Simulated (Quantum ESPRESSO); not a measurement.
# CrSe2 (P-3m1) in Quantum ESPRESSO: energy-loss spectrum with PBE

Aim: the energy-loss spectrum of CrSe2 with PBE.

Everything below comes from runs of Quantum ESPRESSO 7.5. Logs are shortened: lines on timing, memory, paths and dates and some standing lists are left out, and cuts for length are marked.

## Step 1: The structure

Symmetry: P-3m1, No. 164, trigonal system. The conventional cell has a = 3.528 Å, b = 3.528 Å, c = 5.773 Å, α = 90.00°, β = 90.00°, γ = 120.00°. Se (site symmetry 3m) has 3 Cr at 2.49 Å as nearest neighbours. Cr (site symmetry -3m) has 6 Se at 2.49 Å as nearest neighbours.

The cell comes from a database or a generator and needn't be the stable form of this composition.

## Step 2: Energy-loss spectrum, PBE

The input, pw.in:

```
&CONTROL
  calculation = 'scf'
  prefix = 'pwscf'
  outdir = './tmp'
  pseudo_dir = './pseudo'
  tprnfor = .true.
  tstress = .true.
  disk_io = 'low'
/
&SYSTEM
  ibrav = 0
  nat = 3
  ntyp = 2
  ecutwfc = 70
  nbnd = 20
  occupations = 'smearing'
  smearing = 'mv'
  degauss = 0.01469973
/
&ELECTRONS
  conv_thr = 6d-10
  electron_maxstep = 120
  mixing_beta = 0.5
/
ATOMIC_SPECIES
Se    78.9710 Se_ONCV_PBE-1.2.upf
Cr    51.9961 Cr_ONCV_PBE-1.2.upf
CELL_PARAMETERS angstrom
   3.5280658036    0.0000000000    0.0000000000
  -1.7640329018    3.0553946121    0.0000000000
   0.0000000000    0.0000000000    5.7730268628
ATOMIC_POSITIONS crystal
Se     0.3333333333    0.6666666667    0.2471489900
Se     0.6666666667    0.3333333333    0.7528510100
Cr     0.0000000000    0.0000000000    0.0000000000
K_POINTS automatic
4 4 2 0 0 1
```

The input, scf2.in:

```
&CONTROL
  calculation = 'scf'
  prefix = 'pwscf'
  outdir = './tmp'
  pseudo_dir = './pseudo'
  tprnfor = .true.
  tstress = .true.
  disk_io = 'low'
/
&SYSTEM
  ibrav = 0
  nat = 3
  ntyp = 2
  ecutwfc = 70
  nbnd = 20
  occupations = 'smearing'
  smearing = 'mv'
  degauss = 0.01469973
/
&ELECTRONS
  conv_thr = 1d-11
  electron_maxstep = 120
  mixing_beta = 0.5
  startingpot = 'file'
  startingwfc = 'file'
/
ATOMIC_SPECIES
Se    78.9710 Se_ONCV_PBE-1.2.upf
Cr    51.9961 Cr_ONCV_PBE-1.2.upf
CELL_PARAMETERS angstrom
   3.5280658036    0.0000000000    0.0000000000
  -1.7640329018    3.0553946121    0.0000000000
   0.0000000000    0.0000000000    5.7730268628
ATOMIC_POSITIONS crystal
Se     0.3333333333    0.6666666667    0.2471489900
Se     0.6666666667    0.3333333333    0.7528510100
Cr     0.0000000000    0.0000000000    0.0000000000
K_POINTS automatic
4 4 2 0 0 1
```

The input, eels.in:

```
&LR_INPUT
  prefix = 'pwscf'
  outdir = './tmp'
  restart_step = 5000
  restart = .false.
/
&LR_CONTROL
  calculator = 'lanczos'
  approximation = 'RPA_with_CLFE'
  q1 = 0.03970469009
  q2 = 0.03970469009
  q3 = 0
  itermax = 300
/
```

The input, spectrum.in:

```
&LR_INPUT
  prefix = 'pwscf'
  outdir = './tmp'
  eels = .true.
  itermax0 = 300
  itermax = 20000
  extrapolation = 'osc'
  epsil = 0.02
  units = 1
  start = 0
  end = 40
  increment = 0.2
/
```

Potentials or basis: SG15 PBE 1.2.

Command:

```bash
$ OMP_NUM_THREADS=1 pw.x -in pw.in > pw.out
$ OMP_NUM_THREADS=1 pw.x -in scf2.in > scf2.out
$ OMP_NUM_THREADS=1 turbo_eels.x -in eels.in > eels.out
$ OMP_NUM_THREADS=1 turbo_spectrum.x -in spectrum.in > spectrum.out
```

pw.out:

```text
This program is part of the open-source Quantum ESPRESSO suite
     for quantum simulation of materials; please cite
[... 9 lines left out ...]
     --------------------
     sticks:   dense  smooth     PW     G-vecs:    dense   smooth      PW
     Sum         847     847    253                33233    33233    5107

     Using Slab Decomposition

     bravais-lattice index     =            0
     lattice parameter (alat)  =       6.6671  a.u.
     unit-cell volume          =     419.9564 (a.u.)^3
     number of atoms/cell      =            3
     number of atomic types    =            2
     number of electrons       =        26.00
     number of Kohn-Sham states=           20
     kinetic-energy cutoff     =      70.0000  Ry
     charge density cutoff     =     280.0000  Ry
     scf convergence threshold =      6.0E-10
     mixing beta               =       0.5000
     number of iterations used =            8  plain     mixing
     Exchange-correlation= PBE
                           (   1   4   3   4   0   0   0)

     celldm(1)=   6.667078  celldm(2)=   0.000000  celldm(3)=   0.000000
     celldm(4)=   0.000000  celldm(5)=   0.000000  celldm(6)=   0.000000

     crystal axes: (cart. coord. in units of alat)
               a(1) = (   1.000000   0.000000   0.000000 )
               a(2) = (  -0.500000   0.866025   0.000000 )
               a(3) = (   0.000000   0.000000   1.636315 )

     reciprocal axes: (cart. coord. in units 2 pi/alat)
               b(1) = (  1.000000  0.577350 -0.000000 )
               b(2) = (  0.000000  1.154701  0.000000 )
               b(3) = (  0.000000 -0.000000  0.611129 )

     PseudoPot. # 1 for Se read from file:
     Se_ONCV_PBE-1.2.upf
     Pseudo is Norm-conserving, Zval =  6.0
     Generated using ONCVPSP code by D. R. Hamann
     Using radial grid of  602 points,  6 beta functions with:
                l(1) =   0
                l(2) =   0
                l(3) =   1
                l(4) =   1
                l(5) =   2
                l(6) =   2

     PseudoPot. # 2 for Cr read from file:
     Cr_ONCV_PBE-1.2.upf
     Pseudo is Norm-conserving, Zval = 14.0
     Generated using ONCVPSP code by D. R. Hamann
     Using radial grid of  602 points,  6 beta functions with:
                l(1) =   0
                l(2) =   0
                l(3) =   1
                l(4) =   1
                l(5) =   2
                l(6) =   2

     atomic species   valence    mass     pseudopotential
     Se                6.00    78.97100     Se( 1.00)
     Cr               14.00    51.99610     Cr( 1.00)

     12 Sym. Ops., with inversion, found

   Cartesian axes

     site n.     atom                  positions (alat units)
         1        Se     tau(   1) = (  -0.0000000   0.5773503   0.4044136  )
         2        Se     tau(   2) = (   0.5000000   0.2886751   1.2319014  )
         3        Cr     tau(   3) = (   0.0000000   0.0000000   0.0000000  )

     number of k points=     5  Marzari-Vanderbilt smearing, width (Ry)=  0.0147
                       cart. coord. in units 2pi/alat
        k(    1) = (   0.0000000   0.0000000   0.1527823), wk =   0.1250000
        k(    2) = (   0.0000000   0.2886751   0.1527823), wk =   0.3750000
        k(    3) = (   0.0000000  -0.5773503   0.1527823), wk =   0.3750000
        k(    4) = (   0.2500000   0.4330127   0.1527823), wk =   0.7500000
        k(    5) = (   0.0000000   0.2886751  -0.1527823), wk =   0.3750000

     Dense  grid:    33233 G-vectors     FFT dimensions: (  36,  36,  60)

     Initial potential from superposition of free atoms

     starting charge      25.8966, renormalised to      26.0000
     Starting wfcs are random

     Self-consistent Calculation

     iteration #  1     ecut=    70.00 Ry     beta= 0.50
     Davidson diagonalization with overlap
     ethr =  1.00E-02,  avg # of iterations =  9.6

     Threshold (ethr) on eigenvalues was too large:
     Diagonalizing with lowered threshold

     Davidson diagonalization with overlap
     ethr =  2.18E-04,  avg # of iterations =  2.2

     total energy              =    -205.41205138 Ry
     estimated scf accuracy    <       0.05050729 Ry

     iteration #  2     ecut=    70.00 Ry     beta= 0.50
     Davidson diagonalization with overlap
     ethr =  1.94E-04,  avg # of iterations =  2.0

     total energy              =    -205.42040714 Ry
     estimated scf accuracy    <       0.00877890 Ry

     iteration #  3     ecut=    70.00 Ry     beta= 0.50
     Davidson diagonalization with overlap
     ethr =  3.38E-05,  avg # of iterations =  2.4

     total energy              =    -205.41842543 Ry
     estimated scf accuracy    <       0.01590312 Ry

     iteration #  4     ecut=    70.00 Ry     beta= 0.50
     Davidson diagonalization with overlap
     ethr =  3.38E-05,  avg # of iterations =  2.0

     total energy              =    -205.42048665 Ry
     estimated scf accuracy    <       0.01527936 Ry

     iteration #  5     ecut=    70.00 Ry     beta= 0.50
     Davidson diagonalization with overlap
     ethr =  3.38E-05,  avg # of iterations =  1.0

     total energy              =    -205.42155878 Ry
     estimated scf accuracy    <       0.00044459 Ry

     iteration #  6     ecut=    70.00 Ry     beta= 0.50
     Davidson diagonalization with overlap
     ethr =  1.71E-06,  avg # of iterations =  3.6

     total energy              =    -205.42160345 Ry
     estimated scf accuracy    <       0.00001386 Ry

     iteration #  7     ecut=    70.00 Ry     beta= 0.50
     Davidson diagonalization with overlap
     ethr =  5.33E-08,  avg # of iterations =  2.0

     total energy              =    -205.42160567 Ry
     estimated scf accuracy    <       0.00000348 Ry

     iteration #  8     ecut=    70.00 Ry     beta= 0.50
     Davidson diagonalization with overlap
     ethr =  1.34E-08,  avg # of iterations =  1.2

     total energy              =    -205.42160602 Ry
     estimated scf accuracy    <       0.00000006 Ry

     iteration #  9     ecut=    70.00 Ry     beta= 0.50
     Davidson diagonalization with overlap
     ethr =  2.47E-10,  avg # of iterations =  2.4

     total energy              =    -205.42160603 Ry
     estimated scf accuracy    <          6.3E-09 Ry

     iteration # 10     ecut=    70.00 Ry     beta= 0.50
     Davidson diagonalization with overlap
     ethr =  2.44E-11,  avg # of iterations =  2.0

     total energy              =    -205.42160603 Ry
     estimated scf accuracy    <          1.1E-09 Ry

     iteration # 11     ecut=    70.00 Ry     beta= 0.50
     Davidson diagonalization with overlap
     ethr =  4.07E-12,  avg # of iterations =  2.0

     End of self-consistent calculation

          k = 0.0000 0.0000 0.1528 (  4139 PWs)   bands (ev):

   -63.7304 -35.0764 -35.0764 -34.9402  -5.9526  -4.6784   3.2984   5.4216
     5.4216   7.1833   7.7610   7.7610   8.4876   8.4876   8.7182  11.0683
    11.0683  13.9978  15.1632  17.1541

          k = 0.0000 0.2887 0.1528 (  4157 PWs)   bands (ev):

   -63.7295 -35.0897 -35.0796 -34.9377  -5.3533  -4.3913   3.5983   4.6614
     5.0676   5.5008   6.9553   7.7007   7.7770   8.8040   9.2010   9.8064
    10.5751  14.5274  15.4937  17.0779

          k = 0.0000-0.5774 0.1528 (  4160 PWs)   bands (ev):

   -63.7286 -35.1030 -35.0828 -34.9352  -4.4188  -4.2461   2.6994   3.7592
     5.3153   5.5045   6.2886   6.6833   7.7427   8.2978   8.6328  10.7466
    10.8265  13.4920  14.4835  16.3399

          k = 0.2500 0.4330 0.1528 (  4163 PWs)   bands (ev):

   -63.7286 -35.0979 -35.0878 -34.9352  -4.5207  -4.1600   3.5611   3.6960
     4.8083   5.4011   5.5682   6.3313   8.2204   8.4638   8.7309   9.9268
    10.7471  14.9198  15.7045  17.0125

          k = 0.0000 0.2887-0.1528 (  4157 PWs)   bands (ev):

   -63.7295 -35.0897 -35.0796 -34.9377  -5.3324  -4.4245   3.7231   4.5431
     5.4344   5.6233   6.7441   6.9169   7.9178   8.6858   8.7173  10.6305
    10.9383  14.9071  15.5468  16.8599

     the Fermi energy is     8.3265 ev

!    total energy              =    -205.42160603 Ry
     estimated scf accuracy    <          5.2E-11 Ry
     smearing contrib. (-TS)   =      -0.00216701 Ry
     internal energy E=F+TS    =    -205.41943902 Ry

     The total energy is F=E-TS. E is the sum of the following terms:
     one-electron contribution =    -132.45601139 Ry
     hartree contribution      =      73.75573011 Ry
     xc contribution           =     -27.21092383 Ry
     ewald contribution        =    -119.50823391 Ry

     convergence has been achieved in  11 iterations

     Forces acting on atoms (cartesian axes, Ry/au):

     atom    1 type  1   force =    -0.00000000    0.00000000    0.00589877
     atom    2 type  1   force =     0.00000000   -0.00000000   -0.00589877
     atom    3 type  2   force =     0.00000000    0.00000000    0.00000000

     Total force =     0.008342     Total SCF correction =     0.000009

     Computing stress (Cartesian axis) and pressure

          total   stress  (Ry/bohr**3)                   (kbar)     P=      -49.08
  -0.00057335  -0.00000000   0.00000000          -84.34       -0.00        0.00
   0.00000000  -0.00057335   0.00000000            0.00      -84.34        0.00
   0.00000000   0.00000000   0.00014575            0.00        0.00       21.44

=------------------------------------------------------------------------------=
   JOB DONE.
=------------------------------------------------------------------------------=
```

It took 8.3 min on 1 thread of Arm Neoverse V1, shared host; peak memory 0.49 GiB.

What came out:

```
Free energy                      : -2794.9033 eV
Pressure                         : -4.9 GPa
Largest force                    : 0.152 eV/Å
Band gap on the k mesh           : none (metal or under the smearing width)
Peak of the energy-loss function : 20.4 eV
```

Forces in eV/Å, atoms in the order of the input:
```
Se   0.000  0.000  0.152
Se   0.000  0.000 -0.152
Cr   0.000  0.000  0.000
```

Levels at points of the mesh, in eV from the Fermi level:
```tsv
k point	band 10	band 11	band 12	band 13	band 14	band 15	band 16	band 17
(0.00, 0.00, 0.25)	-1.14	-0.57	-0.57	0.16	0.16	0.39	2.74	2.74
```

Energy-loss function at q = [0.07071, 0.07071, 0.0] (Å⁻¹, cartesian):
| energy (eV) | loss |
| --- | --- |
| 0.0 | 0.000 |
| 1.8 | 0.005 |
| 3.4 | 0.028 |
| 5.2 | 0.114 |
| 7.0 | 0.199 |
| 8.6 | 0.283 |
| 10.4 | 0.382 |
| 12.2 | 0.494 |
| 13.8 | 0.633 |
| 15.6 | 0.893 |
| 17.4 | 1.342 |
| 19.0 | 1.825 |
| 20.8 | 1.995 |
| 22.4 | 1.722 |
| 24.2 | 1.282 |
| 26.0 | 0.889 |
| 27.6 | 0.643 |
| 29.4 | 0.472 |
| 31.2 | 0.369 |
| 32.8 | 0.297 |
| 34.6 | 0.212 |
| 36.4 | 0.133 |
| 38.0 | 0.085 |
| 39.8 | 0.058 |

Caveat: the k mesh is coarse (spacing up to 0.54 Å⁻¹), so the values aren't converged; the wave vector is under the mesh spacing, so the intraband response is poorly sampled; the Lanczos chain is short for so many electrons, so humps in the spectrum may be artefacts; this functional lacks dispersion, which binds the layers, so the pressure and a relaxed spacing across them are unreliable; the run has no spin polarisation. Spin polarisation is off, so any magnetic state and its effect on volume and gap are missing.
